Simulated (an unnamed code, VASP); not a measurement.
# Zn13S14 (S_Zn) in two plane-wave programs, part 2 of 2

Wanted: the spread between two codes on one cell, functional and k mesh. Of the first pair: The structure shown is the start of the unnamed-code relaxation below; VASP solves that cell, so the two are compared at the walk's first step.

VASP 6.6.1 and the unnamed code.

So far. Step 5 (unnamed code: relaxation, r2SCAN): This is the run of step 2 again, met here at its other cell.

**6. VASP: single point, r2SCAN, relaxed atoms in a fixed cell, pair 2**

Level of this step: r2SCAN, spin-polarised from a ferromagnetic start; plane waves and PAW (Zn, S) (VASP).

The same cell, functional and mesh now go to VASP, with its own data sets.

File INCAR:

```
SYSTEM = Zn13S14
PREC = Accurate
ENCUT = 440
EDIFF = 1E-06
NELM = 200
ISMEAR = 0
SIGMA = 0.01
LREAL = Auto
ALGO = Normal
METAGGA = R2SCAN
LASPH = .TRUE.
NELECT = 481
NBANDS = 278
ISPIN = 2
MAGMOM = -0 0 0 0 0.01 0 0 0 -0 0 -0 -0 0.01 0 0 0 0 0 0 -0 0 0 0 -0 0.01 -0 0 0 0 0 -0 -0 -0 0 -0 0 0.01 0.01 0 0.13 -0 0 0 0 0 0.02 0 -0 -0 0.36 0 -0 0 0
LORBIT = 11
LWAVE = .FALSE.
LCHARG = .FALSE.
ISIF = 2
ISYM = 0
NUPDOWN = 1
GGA_COMPAT = .FALSE.
LMIXTAU = .TRUE.
```

File POSCAR:

```
Zn13S14
1.0
    0.0000000000      8.0854836900      8.0854836900
    8.0854836900      0.0000000000      8.0854836900
    8.0854836900      8.0854836900      0.0000000000
Zn S
26 28
Direct
    0.9974132929      0.0017519810      0.9986252089
    0.9974292880      0.0026919839      0.3317529247
    0.0028884547      0.0016340394      0.6593392463
    0.9979911420      0.3357430799      0.9977207225
    0.0020258760      0.3385334219      0.3207276019
    0.0030000901      0.3343867925      0.6647062354
    0.9946817586      0.6749433459      0.9950758902
    0.9981897259      0.6662164889      0.3322917189
    0.9978106814      0.6696084434      0.6630804283
    0.3310059357      0.0023791838      0.9980325356
    0.3323481017      0.9987070813      0.3333851444
    0.3345985986      0.9995479322      0.6637460261
    0.3180521548      0.3404892810      0.0003351778
    0.3334785491      0.3311887999      0.3344104176
    0.3422120656      0.3320443874      0.6590228183
    0.3312858589      0.6665182360      0.9991248437
    0.3322973449      0.6664987940      0.3324885208
    0.3394666872      0.6628223321      0.6612160226
    0.6598833127      0.9966586154      0.0066028509
    0.6636715286      0.9988377233      0.3364056896
    0.6608247072      0.0115102113      0.6604725142
    0.6657593547      0.3359934638      0.0079179204
    0.6610996240      0.3321210958      0.3427482876
    0.6631312739      0.6699514274      0.9982711403
    0.6623592206      0.6612774627      0.3402817469
    0.6636167420      0.6619925580      0.6642220268
    0.2511396850      0.2495369706      0.2483031701
    0.2528377400      0.2490116307      0.5836589897
    0.2472193114      0.2526805559      0.9129905159
    0.2488430295      0.5827747821      0.2494362061
    0.2476821034      0.5842170691      0.5820334738
    0.2450903250      0.5884531616      0.9139237083
    0.2483066327      0.9178547732      0.2486248724
    0.2529158442      0.9126252346      0.5828190682
    0.2480680158      0.9174821973      0.9158047727
    0.5831254468      0.2485042253      0.2562305356
    0.5829851893      0.2530674401      0.5834097743
    0.5608925865      0.2436981997      0.9590780894
    0.5820606886      0.5842677536      0.2480911447
    0.5839704299      0.5769222622      0.5849172037
    0.5812160506      0.5845573502      0.9164253800
    0.5821245705      0.9116425164      0.2554086627
    0.5840388555      0.9130594090      0.5857028435
    0.5809053667      0.9199437442      0.9146062864
    0.9144200605      0.2528274943      0.2467340073
    0.9510031198      0.2458088506      0.5618388122
    0.9161392859      0.2515294813      0.9164821601
    0.9146244019      0.5877441912      0.2451073431
    0.9153356955      0.5840876313      0.5820927986
    0.7179611118      0.2929950083      0.7397743371
    0.9140406471      0.5870222181      0.9140963523
    0.9153135706      0.9172962129      0.2490720001
    0.9142542852      0.9194272078      0.5815010803
    0.9110661607      0.9251390805      0.9118792172
```

File KPOINTS:

```
Points of the shifted mesh
1
Reciprocal
 0.2500000000  0.2500000000  0.2500000000 1
```

PAW data sets: Zn and S (PBE family, release 64).

Run with:

```
> export OMP_NUM_THREADS=3
> mpirun -np 1 vasp_std
```

Log:

```text
[banner, memory and clock lines left out]
running    1 mpi-ranks, on    1 nodes
[...]
Offloading initialized ...    1 GPUs detected
[...]
[... a notice as in an earlier step ...]

 LDA part: xc-table for (None), standard interpolation
 POSCAR, INCAR and KPOINTS ok, starting setup
[...]
entering main loop
       N       E                     dE             d eps       ncg     rms          rms(c)
DAV:   1     0.431187279465E+04    0.43119E+04   -0.19290E+05  1112   0.190E+03
DAV:   2     0.368124493014E+03   -0.39437E+04   -0.38332E+04  1112   0.494E+02
DAV:   3    -0.498956746022E+03   -0.86708E+03   -0.82407E+03  1204   0.199E+02
DAV:   4    -0.579984003150E+03   -0.81027E+02   -0.79965E+02  1256   0.614E+01
DAV:   5    -0.582363231677E+03   -0.23792E+01   -0.23622E+01  1216   0.106E+01BRMIX: very serious problems
 the old and the new charge density differ
 old charge density:   480.00000 new  481.00000
    0.401E+01
DAV:   6    -0.498187187915E+03    0.84176E+02   -0.49680E+01  1328   0.578E+01    0.350E+01
DAV:   7    -0.498100283480E+03    0.86904E-01   -0.31948E+01  1216   0.172E+01    0.182E+01
DAV:   8    -0.498553481718E+03   -0.45320E+00   -0.11398E+00  1432   0.573E+00    0.544E+00
DAV:   9    -0.498460685033E+03    0.92797E-01   -0.53994E-01  1352   0.485E+00    0.222E+00
[...]
DAV:  18    -0.498454771199E+03    0.41137E-05   -0.12807E-05  1368   0.301E-02    0.175E-02
DAV:  19    -0.498454774722E+03   -0.35223E-05   -0.78170E-06  1192   0.193E-02    0.688E-03
DAV:  20    -0.498454774419E+03    0.30220E-06   -0.46939E-06   848   0.700E-03
   1 F= -.49845477E+03 E0= -.49845477E+03  d E =-.104106E-16  mag=     1.0000
```

From OUTCAR (step 6):

```text
  FREE ENERGIE OF THE ION-ELECTRON SYSTEM (eV)
  ---------------------------------------------------
  free  energy   TOTEN  =      -498.4547744194 eV

  energy  without entropy=     -498.4547744194  energy(sigma->0) =     -498.45477442

 magnetization (x)
# of ion       s       p       d       tot
------------------------------------------
    1       -0.000  -0.000   0.000  -0.000
    2       -0.000  -0.000   0.000  -0.000
    3        0.003   0.001   0.000   0.004
    4        0.001   0.001   0.001   0.002
    5        0.005   0.006   0.001   0.012
    6        0.000  -0.000  -0.000  -0.000
    7        0.001   0.001  -0.000   0.002
    8       -0.000  -0.000   0.000   0.000
    9       -0.000  -0.000   0.000  -0.000
   10       -0.000  -0.000   0.000  -0.000
   11       -0.000  -0.000  -0.000  -0.000
   12       -0.000  -0.000   0.000  -0.000
   13        0.006   0.008   0.001   0.015
[...]
--------------------------------------------------
tot          0.057   0.562   0.012   0.631

[... 1 part as in an earlier step ...]

[... 1 further part left out ...]
[key lines of the parts left out:]
E-fermi :   2.8893
```

The run ends at a pressure of 2.31 GPa, with forces up to 0.045 eV/Å.

**7. Differences**

What differs besides the data sets and the points named for the pairs above, as far as they apply: site moments are counted in spheres of each program's own size. Total energies have different zeros and are not compared.

The two programs side by side:

```csv
quantity,unnamed code,VASP,difference
"total moment, fixed by the input (μB)",1.00,1.00,0.00
moment on S50 (μB),0.36,0.39,-0.03
moment on S40 (μB),0.13,0.13,0.00
```

The largest component of a force difference here is 37 meV/Å. The cell carries a charge of -1 e against a uniform background, so its pressure also hangs on how the neutralising background is counted, and in a defect's cell a gap may be the spacing between its levels.

**8. Summary of results**

| Property | Result |
| --- | --- |
| r.m.s. force difference (single point, r2SCAN, start cell, pair 1) | 15 % of the r.m.s. force |
| difference in moment on S50 (single point, r2SCAN, relaxed atoms in a fixed cell, pair 2) | -0.026 μB |
| r.m.s. force difference (single point, r2SCAN, relaxed atoms in a fixed cell, pair 2) | 7.9 meV/Å |

In words: The r.m.s. force difference is 15 % of the r.m.s. force (single point, r2SCAN, start cell, pair 1), beyond the 3 % picked in this series as the mark of a large difference. What causes the difference of the single point, r2SCAN, start cell, pair 1 pair stays open here. The single point, r2SCAN, relaxed atoms in a fixed cell, pair 2 pair compares unlike magnetic states, so its differences don't measure the programs. Such differences can come from data sets, numerical settings and the points named under the comparisons, not from the functional's error against experiment.

[Lines on the potential files, build, host, timing and source positions are cut from VASP's logs without a mark.]

[Logs are printed without paths, hosts, clocks, repeated set-up lines and the standing remarks that a program may print on its own settings, such as how far it seeks lower states.]

[Hosts, paths, dates, database ids (printed as entryN), source tags and the programs' standing remarks are cut or masked in the printed files.]

[VASP runs that did not converge can be left out without a line of their own.]
